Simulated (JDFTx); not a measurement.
# CdTe (F-43m) in JDFTx: a series of runs

The runs below take CdTe through equation of state, with r2SCAN.

All numbers are computed with JDFTx 1.7.0 (patched build); they aren't measurements. Logs are shortened: lines on timing, memory, paths and dates and some standing lists are left out, and cuts for length are marked. The log counts tension as positive stress, the text compression.

**1. The structure**

It takes space group F-43m (No. 216, cubic). The conventional cell has a = 6.410 Å, b = 6.410 Å, c = 6.410 Å, α = 90.00°, β = 90.00°, γ = 90.00°. Te (site symmetry -43m) is surrounded by 4 Cd at 2.78 Å. Cd (site symmetry -43m) is surrounded by 4 Te at 2.78 Å.

**2. Equation of state, r2SCAN, 30.95 Å³/atom (volume scaled by 0.94)**

CdTe.in

```
lattice Face-Centered Cubic 11.8658680446
coords-type Lattice
ion Te     0.7500000000     0.7500000000     0.7500000000 1
ion Cd     0.0000000000     0.0000000000     0.0000000000 1

ion-species pseudo/Te.upf
ion-species pseudo/Cd.upf
elec-cutoff 40 320
elec-ex-corr mgga-x-r2scan mgga-c-r2scan
kpoint-folding 4 4 4
elec-smearing Fermi 0.0018374661
elec-n-bands 25
electronic-SCF nIterations 100 energyDiffThreshold 1e-09
electronic-minimize nIterations 30 energyDiffThreshold 1e-7
forces-output-coords Cartesian

dump-name run.$VAR
dump End Ecomponents EigStats BandEigs Kpoints Forces Stress
```

Potentials or basis: SG15-PBE-1.2 with smoothed tails.

Launch:

```sh
> jdftx -c 1 -i CdTe.in -o CdTe.out
```

The program printed:

```text
*************** JDFTx 1.7.0 (patched build) ***************

Input parsed successfully to the following command list (including defaults):
[... the input with its defaults ...]

---------- Setting up symmetries ----------

Found 48 point-group symmetries of the bravais lattice
Found 24 space-group symmetries with basis
Applied RMS atom displacement 0 bohrs to make symmetries exact.

---------- Initializing the Grid ----------
R =
[            0      5.93293      5.93293  ]
[      5.93293            0      5.93293  ]
[      5.93293      5.93293            0  ]
unit cell volume = 417.675
G =
[  -0.529518   0.529518   0.529518  ]
[   0.529518  -0.529518   0.529518  ]
[   0.529518   0.529518  -0.529518  ]
Minimum fftbox size, Smin = [  68  68  68  ]
Chosen fftbox size, S = [  70  70  70  ]

---------- Initializing tighter grid for wavefunction operations ----------
R =
[            0      5.93293      5.93293  ]
[      5.93293            0      5.93293  ]
[      5.93293      5.93293            0  ]
unit cell volume = 417.675
G =
[  -0.529518   0.529518   0.529518  ]
[   0.529518  -0.529518   0.529518  ]
[   0.529518   0.529518  -0.529518  ]
Minimum fftbox size, Smin = [  48  48  48  ]
Chosen fftbox size, S = [  48  48  48  ]

---------- Exchange Correlation functional ----------
Initialized LibXC exchange functional 'Re-regularized SCAN exchange by Furness et al'
Initialized LibXC correlation functional 'Re-regularized SCAN correlation by Furness et al'

---------- Setting up pseudopotentials ----------
Width of ionic core gaussian charges (only for fluid interactions / plotting) set to 0

Reading pseudopotential file 'pseudo/Te.upf':
  'Te' pseudopotential, 'PBE' functional
  Generated using ONCVPSP code by D. R. Hamann
  16 valence electrons, 0 orbitals, 6 projectors, 602 radial grid points, with lMax = 2
  Core radius for overlap checks: 2.40 bohrs.

Reading pseudopotential file 'pseudo/Cd.upf':
  'Cd' pseudopotential, 'PBE' functional
  Generated using ONCVPSP code by D. R. Hamann
  20 valence electrons, 0 orbitals, 6 projectors, 602 radial grid points, with lMax = 2
  Core radius for overlap checks: 2.66 bohrs.

Initialized 2 species with 2 total atoms.

Folded 1 k-points by 4x4x4 to 64 k-points.

---------- Setting up k-points, bands, fillings ----------
Adding inversion symmetry to k-mesh for non-inversion-symmetric unit cell.
Reduced to 8 k-points under symmetry.
Computing the number of bands and number of electrons
Calculating initial fillings.
nElectrons:  36.000000   nBands: 25   nStates: 8

----- Setting up reduced wavefunction bases (one per k-point) -----
average nbasis = 5050.047 , ideal nbasis = 5046.875

---------- Setting up ewald sum ----------
Optimum gaussian width for ewald sums = 2.694636 bohr.
Real space sum over 1331 unit cells with max indices [  5  5  5  ]
Reciprocal space sum over 2197 terms with max indices [  6  6  6  ]

---------- Allocating electronic variables ----------
Initializing wave functions:  (No orbitals for LCAO)  bandwidth-limited random numbers

Setting the auxilliary hamiltonian equal to the subspace hamiltonian.

-------- Electronic minimization -----------
Will mix electronic and kinetic density at each iteration.
	FillingsUpdate:  mu: +1.755213788  nElectrons: 36.000000
	FillingsUpdate:  mu: -1.366158358  nElectrons: 36.000000
SCF: Cycle:  0   F: -219.991079823068702   dF: -9.096e+01   |Residual|: 8.238e+00   |deigs|: 3.327e+00
	FillingsUpdate:  mu: -1.019743484  nElectrons: 36.000000
SCF: Cycle:  1   F: -230.954686154557720   dF: -1.096e+01   |Residual|: 1.517e+01   |deigs|: 5.827e-01
	FillingsUpdate:  mu: -2.581582752  nElectrons: 36.000000
SCF: Cycle:  2   F: -132.385179773750025   dF: +9.857e+01   |Residual|: 6.125e+01   |deigs|: 6.416e+00
	FillingsUpdate:  mu: -2.062582937  nElectrons: 36.000000
SCF: Cycle:  3   F: -201.453204235518427   dF: -6.907e+01   |Residual|: 3.678e+01   |deigs|: 5.526e+00
	FillingsUpdate:  mu: -2.007952284  nElectrons: 36.000000
SCF: Cycle:  4   F: -201.611574999530433   dF: -1.584e-01   |Residual|: 3.714e+01   |deigs|: 7.762e-02
	FillingsUpdate:  mu: -1.637872860  nElectrons: 36.000000
SCF: Cycle:  5   F: -208.135842605298592   dF: -6.524e+00   |Residual|: 3.303e+01   |deigs|: 4.630e-01
	FillingsUpdate:  mu: -0.878667245  nElectrons: 36.000000
SCF: Cycle:  6   F: -220.164771661094989   dF: -1.203e+01   |Residual|: 2.259e+01   |deigs|: 1.012e+00
	FillingsUpdate:  mu: +0.459113255  nElectrons: 36.000000
SCF: Cycle:  7   F: -241.838372723386357   dF: -2.167e+01   |Residual|: 1.062e+01   |deigs|: 2.489e+00
	FillingsUpdate:  mu: +0.457907001  nElectrons: 36.000000
SCF: Cycle:  8   F: -241.973746460990384   dF: -1.354e-01   |Residual|: 9.933e+00   |deigs|: 1.207e-01
	FillingsUpdate:  mu: +0.467040959  nElectrons: 36.000000
SCF: Cycle:  9   F: -241.887185520267110   dF: +8.656e-02   |Residual|: 1.022e+01   |deigs|: 1.900e-02
	FillingsUpdate:  mu: +0.337327514  nElectrons: 36.000000
[... 50 further cycles ...]
SCF: Cycle: 60   F: -242.430763606424904   dF: -5.208e-06   |Residual|: 1.034e-02   |deigs|: 9.607e-05
	FillingsUpdate:  mu: +0.381951151  nElectrons: 36.000000
SCF: Cycle: 61   F: -242.430770360506472   dF: -6.754e-06   |Residual|: 5.808e-03   |deigs|: 6.902e-04
	FillingsUpdate:  mu: +0.381915073  nElectrons: 36.000000
SCF: Cycle: 62   F: -242.430772515458415   dF: -2.155e-06   |Residual|: 2.151e-03   |deigs|: 1.919e-04
	FillingsUpdate:  mu: +0.381811343  nElectrons: 36.000000
SCF: Cycle: 63   F: -242.430773576657884   dF: -1.061e-06   |Residual|: 1.033e-03   |deigs|: 3.062e-04
	FillingsUpdate:  mu: +0.381829534  nElectrons: 36.000000
SCF: Cycle: 64   F: -242.430773648189756   dF: -7.153e-08   |Residual|: 6.333e-04   |deigs|: 2.925e-05
	FillingsUpdate:  mu: +0.381799077  nElectrons: 36.000000
SCF: Cycle: 65   F: -242.430773667556167   dF: -1.937e-08   |Residual|: 1.512e-04   |deigs|: 4.142e-05
	FillingsUpdate:  mu: +0.381793789  nElectrons: 36.000000
SCF: Cycle: 66   F: -242.430773673448670   dF: -5.893e-09   |Residual|: 6.320e-05   |deigs|: 1.287e-05
	FillingsUpdate:  mu: +0.381788784  nElectrons: 36.000000
SCF: Cycle: 67   F: -242.430773674801799   dF: -1.353e-09   |Residual|: 2.490e-05   |deigs|: 1.131e-05
	FillingsUpdate:  mu: +0.381789756  nElectrons: 36.000000
SCF: Cycle: 68   F: -242.430773675075812   dF: -2.740e-10   |Residual|: 1.877e-05   |deigs|: 7.779e-06
	FillingsUpdate:  mu: +0.381789496  nElectrons: 36.000000
SCF: Cycle: 69   F: -242.430773675162982   dF: -8.717e-11   |Residual|: 6.966e-06   |deigs|: 6.461e-06
SCF: Converged (|Delta E|<1.000000e-09 for 2 iters).

Setting wave functions to eigenvectors of Hamiltonian

# Stress tensor in Cartesian coordinates [Eh/a0^3]:
[ -0.000229652            0            0  ]
[            0 -0.000229652            0  ]
[            0            0 -0.000229652  ]

# Ionic positions in lattice coordinates:
ion Te   0.750000000000000   0.750000000000000   0.750000000000000 1
ion Cd   0.000000000000000   0.000000000000000   0.000000000000000 1

# Forces in Cartesian coordinates:
force Te   0.000000000000000  -0.000000000000000   0.000000000000000 1
force Cd   0.000000000000000  -0.000000000000000   0.000000000000000 1

# Energy components:
   Eewald =     -148.3628727457029015
       EH =       75.7050225814622166
     Eloc =     -199.4579272761981201
      Enl =      -38.8364114228933417
      Exc =      -22.7998444498117045
       KE =       91.3212596424027652
-------------------------------------
     Etot =     -242.4307736707410754
       TS =        0.0000000044219134
-------------------------------------
        F =     -242.4307736751629818

IonicMinimize: Iter:   0  F: -242.430773675162982  |grad|_K:       -nan
IonicMinimize: None of the convergence criteria satisfied after 0 iterations.

Dumping 'run.eigStats' ...
	eMin: -3.515049 at state 0 ( [ +0.000000 +0.000000 +0.000000 ] spin 0 )
	HOMO: +0.356195 at state 0 ( [ +0.000000 +0.000000 +0.000000 ] spin 0 )
	mu  : +0.381789
	LUMO: +0.405365 at state 0 ( [ +0.000000 +0.000000 +0.000000 ] spin 0 )
	eMax: +0.833379 at state 6 ( [ +0.000000 +0.500000 +0.500000 ] spin 0 )
	HOMO-LUMO gap: +0.049171
	Optical gap  : +0.049171 at state 0 ( [ +0.000000 +0.000000 +0.000000 ] spin 0 )
Done!
[note: mu as printed may lie anywhere between the filled and the empty levels]
```

Wall time 6 min (1 thread of Intel Xeon 6975P-C (Granite Rapids), shared host); peak memory 0.26 GiB.

Results:

| Property | Result |
| --- | --- |
| Free energy | -6596.8774 eV |
| Pressure | 6.8 GPa |
| Band gap on the k mesh | 1.34 eV, direct |

Caveat: the k mesh is coarse (spacing up to 0.43 Å⁻¹), so the values aren't converged; the potentials were made for another functional, which shifts forces and pressure; spin-orbit coupling is left out, which moves the levels of the heavy elements.

**3. Equation of state, r2SCAN, 31.60 Å³/atom (volume scaled by 0.96)**

Edit CdTe.in of step 2 so:

```diff
@@ -1,2 +1,2 @@
-lattice Face-Centered Cubic 11.8658680446
+lattice Face-Centered Cubic 11.9494332490
 coords-type Lattice
@@ -17,2 +17,2 @@
 dump-name run.$VAR
-dump End Ecomponents EigStats BandEigs Kpoints Forces Stress
+dump End Ecomponents EigStats BandEigs Kpoints Forces Stress ElecDensity KEdensity
```

Potentials or basis: SG15-PBE-1.2 with smoothed tails.

Launch:

```sh
> jdftx -c 1 -i CdTe.in -o CdTe.out
```

Run time: 13 min. Hardware: 1 thread of Intel Xeon 6975P-C (Granite Rapids), shared host; peak memory 0.27 GiB.

The run converged. Its results:

* Free energy: -6596.9272 eV
* Pressure: 5.3 GPa
* Band gap on the k mesh: 1.27 eV, direct

Caveat: the k mesh is coarse (spacing up to 0.43 Å⁻¹), so the values aren't converged; the potentials were made for another functional, which shifts forces and pressure; spin-orbit coupling is left out, which moves the levels of the heavy elements.

**4. Equation of state, r2SCAN, 32.26 Å³/atom (volume scaled by 0.98)**

Edit CdTe.in of step 3 so:

```diff
@@ -1,2 +1,2 @@
-lattice Face-Centered Cubic 11.9494332490
+lattice Face-Centered Cubic 12.0318457379
 coords-type Lattice
```

Launch:

```sh
> jdftx -c 1 -i CdTe.in -o CdTe.out
```

It took 4.8 min on 1 thread of Intel Xeon 6975P-C (Granite Rapids), shared host; peak memory 0.27 GiB.

Results (log left out):

```
Free energy            : -6596.9655 eV
Pressure               : 4.0 GPa
Band gap on the k mesh : 1.21 eV, direct
```

Caveat: the k mesh is coarse (spacing up to 0.43 Å⁻¹), so the values aren't converged; the potentials were made for another functional, which shifts forces and pressure; spin-orbit coupling is left out, which moves the levels of the heavy elements.

**5. Equation of state, r2SCAN, 32.92 Å³/atom**

Edit CdTe.in of step 4 so:

```diff
@@ -1,2 +1,2 @@
-lattice Face-Centered Cubic 12.0318457379
+lattice Face-Centered Cubic 12.1131444589
 coords-type Lattice
```

Launch:

```sh
> jdftx -c 1 -i CdTe.in -o CdTe.out
```

Wall time 4.1 min (1 thread of Intel Xeon 6975P-C (Granite Rapids), shared host); peak memory 0.27 GiB.

It converged, with:

```yaml
Free_energy: -6596.9938 eV
Pressure: 2.9 GPa
Band_gap_on_the_k_mesh: 1.14 eV, direct
```

Caveat: the k mesh is coarse (spacing up to 0.42 Å⁻¹), so the values aren't converged; the potentials were made for another functional, which shifts forces and pressure; spin-orbit coupling is left out, which moves the levels of the heavy elements.

**6. Equation of state, r2SCAN, 33.58 Å³/atom (volume scaled by 1.02)**

Edit CdTe.in of step 5 so:

```diff
@@ -1,2 +1,2 @@
-lattice Face-Centered Cubic 12.1131444589
+lattice Face-Centered Cubic 12.1933662963
 coords-type Lattice
```

Potentials or basis: SG15-PBE-1.2 with smoothed tails.

Launch:

```sh
> jdftx -c 1 -i CdTe.in -o CdTe.out
```

Run time: 7.6 min. Hardware: 1 thread of Intel Xeon 6975P-C (Granite Rapids), shared host; peak memory 0.29 GiB.

It converged, with:

* Free energy: -6597.0132 eV
* Pressure: 1.9 GPa
* Band gap on the k mesh: 1.08 eV, direct

Caveat: the k mesh is coarse (spacing up to 0.42 Å⁻¹), so the values aren't converged; the potentials were made for another functional, which shifts forces and pressure; spin-orbit coupling is left out, which moves the levels of the heavy elements.

**7. Equation of state, r2SCAN, 34.24 Å³/atom (volume scaled by 1.04)**

Edit CdTe.in of step 6 so:

```diff
@@ -1,2 +1,2 @@
-lattice Face-Centered Cubic 12.1933662963
+lattice Face-Centered Cubic 12.2725462182
 coords-type Lattice
```

Launch:

```sh
> jdftx -c 1 -i CdTe.in -o CdTe.out
```

Run time: 9.1 min. Hardware: 1 thread of Intel Xeon 6975P-C (Granite Rapids), shared host; peak memory 0.28 GiB.

The run converged. Its results:

| Property | Result |
| --- | --- |
| Free energy | -6597.0246 eV |
| Pressure | 0.9 GPa |
| Band gap on the k mesh | 1.02 eV, direct |

Caveat: the k mesh is coarse; the potentials were made for another functional, which shifts forces and pressure; spin-orbit coupling is left out, which moves the levels of the heavy elements.

**8. Equation of state, r2SCAN, 34.90 Å³/atom (volume scaled by 1.06)**

Edit CdTe.in of step 7 so:

```diff
@@ -1,2 +1,2 @@
-lattice Face-Centered Cubic 12.2725462182
+lattice Face-Centered Cubic 12.3507174102
 coords-type Lattice
```

Launch:

```sh
> jdftx -c 1 -i CdTe.in -o CdTe.out
```

Wall time 4.2 min (1 thread of Intel Xeon 6975P-C (Granite Rapids), shared host); peak memory 0.27 GiB.

Results (log left out):

- Free energy: -6597.0288 eV
- Pressure: 0.1 GPa
- Band gap on the k mesh: 0.96 eV, direct

Caveat: the k mesh is coarse; the potentials were made for another functional, which shifts forces and pressure; spin-orbit coupling is left out, which moves the levels of the heavy elements.

**9. Equation of state, r2SCAN**

Potentials or basis: SG15-PBE-1.2 with smoothed tails.

This step only gathers the single runs of the series.

Results:

```
Equilibrium volume : 35.00 Å³/atom (rough: see the caveat)
Bulk modulus       : 40 GPa (rough)
```

Energy against volume, from the lowest point:
```csv
volume (Å³/atom),energy (meV/atom)
30.947,75.70
31.605,50.83
32.263,31.68
32.922,17.51
33.580,7.81
34.239,2.11
34.897,0.00
```

Caveat: the k mesh is coarse (spacing up to 0.42 Å⁻¹), so the values aren't converged; the minimum lies near or beyond the end of the volumes run; the potentials were made for another functional, which shifts forces and pressure. The run has no spin-orbit coupling, so splittings on Te are missing.
